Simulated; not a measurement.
A sound run on MnBr2 (P-3m1), no U (DFT, r2SCAN, PAW with the program's default frozen-core files, scalar-relativistic):

```yaml
crystal:
  lattice:
    - [3.82, 0.0, 0.0]
    - [-1.91, 3.3082170425, 0.0]
    - [0.0, 0.0, 6.19]
  atoms:
    - { symbol: Mn, position: [0.0, 0.0, 0.0], spin: 4.0 }
    - { symbol: Br, position: [0.3333333333, 0.6666666667, 0.25] }
    - { symbol: Br, position: [0.6666666667, 0.3333333333, 0.75] }
magnetization:
  spin_polarized: true
kpoints:
  mp_grid: { grid: [8, 8, 4] }
scf:
  occupations: { method: fermi_dirac, width: 0.03 }
hamiltonian:
  xc: r2scan
  pseudopotentials: { kind: paw }
output:
  forces: true
  stress: true
  eigenvalues: true
  hubbard: { sites: [{ species: Mn, l: d }] }
  populations: true
```

It converged in 16 iterations. Site moments (μB): Mn1 4.52, Br2 0.09, Br3 0.09. Cell moment 5.00 μB. Pressure 0.59 GPa.

The input is then changed, output keys apart:

```diff
+  max_iter: 60
+basis:
+  ecutrho_ratio: 2
```

**Question.** What does the program do with it?

**Answer.** The run converged. Free energy -9493.3986 eV against -9493.3983 eV, cell moment 5.00 μB, pressure 0.59 GPa. The change did no harm here: the energy is that of the sound run to 1 meV per atom.
```
Warning: basis.ecutrho_ratio = 2 (ecutrho = 1000 eV) is below the records' recommended 2000 eV
settings of this run that can trade accuracy for cost: basis.ecutrho_ratio < 4. Do not mix this run's numbers with those of runs without the same settings; the input reference describes each key
Engine: dft
Pseudopotentials: kind: paw
Pseudopotential: Mn, paw, valence charge 15, recommended cutoff 500 eV (meta_gga), Mn.paw
Pseudopotential: Br, paw, valence charge 7, recommended cutoff 500 eV (meta_gga), Br.paw
Functional definition: r2SCAN
  parameter k0 = 0.174
  parameter k1 = 0.065
  parameter a1 = 4.9479
  exchange = r2scan_x(k0 = k0, k1 = k1, a1 = a1)
  correlation = r2scan_c
Crystal: 3 atoms, lattice volume = 78.225 Å³
Basis set: ecut = 500 eV, 1985 PW (Γ), exchange–correlation on 96×96×160 points (64 copies of the dense FFT grid, shifted against one another)
Bands: 21, of which v1, the nominal top of the filled ones, is band 15 counted from 1 (14 counted from 0)
Symmetry: 12 space group operations
Space group: P-3m1 (ITA 164), of the structure as read, at distance tolerance 4.3e-5 Å
Magnetic group: BNS 164.85 (UNI 1315), of the structure as read, at distance tolerance 4.3e-5 Å
k-points: 35 of 256
Non-local potential: Mn, projectors of the file, l = 0: 3, l = 1: 2, l = 2: 3, l = 3: 1
Non-local potential: Br, projectors of the file, l = 0: 2, l = 1: 2, l = 2: 2
[...]
  atom   1  Mn    -0.00000000     0.00000000     0.00000000
  atom   2  Br     0.00000000    -0.00000000    -0.23564040
  atom   3  Br     0.00000000     0.00000000     0.23564040
  max |Σ_I F_I| component: 5.55e-17 eV/Å
--- Stress (GPa, compression-positive) ---
        0.800617       0.000000       0.000000
        0.000000       0.800617       0.000000
        0.000000       0.000000       0.173631
  P = ⅓ Tr σ = 0.5916 GPa (5.916 kbar)
--- Band table (eV; the first three rows and the last of 70) ---
  k-point 0 ↑: bands = ["-79.8056", "-47.2969", "-47.2969", "-47.2932", "-10.8137", "-10.0968", "-0.3426", "0.9919", "0.9919", "2.1666", "2.1666", "2.4927", "3.4410", "3.4410", "3.5803", "4.6058", "4.6058", "8.3280", "10.1773", "13.3407", "13.3407"]
  k-point 1 ↑: bands = ["-79.8056", "-47.2969", "-47.2969", "-47.2932", "-10.7365", "-10.1950", "-0.0326", "1.0037", "1.0037", "2.1657", "2.1657", "2.4205", "3.0242", "3.3728", "3.3728", "4.6769", "4.6769", "8.9920", "10.2432", "13.2316", "13.2316"]
  k-point 2 ↑: bands = ["-79.8056", "-47.2969", "-47.2969", "-47.2932", "-10.6135", "-10.3389", "0.4214", "1.0158", "1.0158", "2.0450", "2.1649", "2.1649", "2.6897", "3.3104", "3.3104", "4.7423", "4.7423", "9.7478", "10.2235", "13.1332", "13.1332"]
  k-point 34 ↓: bands = ["-73.4308", "-40.9529", "-40.9514", "-40.9367", "-9.8697", "-9.8629", "0.6052", "0.8140", "1.3468", "1.7283", "2.7418", "2.7570", "7.8520", "8.1706", "8.1869", "8.7368", "8.9450", "11.7804", "12.0755", "12.8993", "13.9303"]
--- Löwdin populations: 3 sites ---
  site symbol       q [e]    m [muB]
     0     Mn     13.8699     4.7082
     1     Br      7.4888     0.1359
     2     Br      7.4888     0.1359
  spilling = 0.005259 (of n_electrons = 29.000000)
settings of this run that can trade accuracy for cost: basis.ecutrho_ratio < 4. Do not mix this run's numbers with those of runs without the same settings; the input reference describes each key
```

Run times: of two timed runs behind this (inputs of 3 atoms), the shorter took 7.5 s of wall time and the longer 9 s, on 2 threads of Intel Xeon 6975P-C (Granite Rapids). Launch command: `dft run input.yaml --threads 2 --pin off --max-ram 6144MiB --backend cpu --events-out ev --progress --plain --runs-dir out`. The hosts were shared, and the program was a development build.
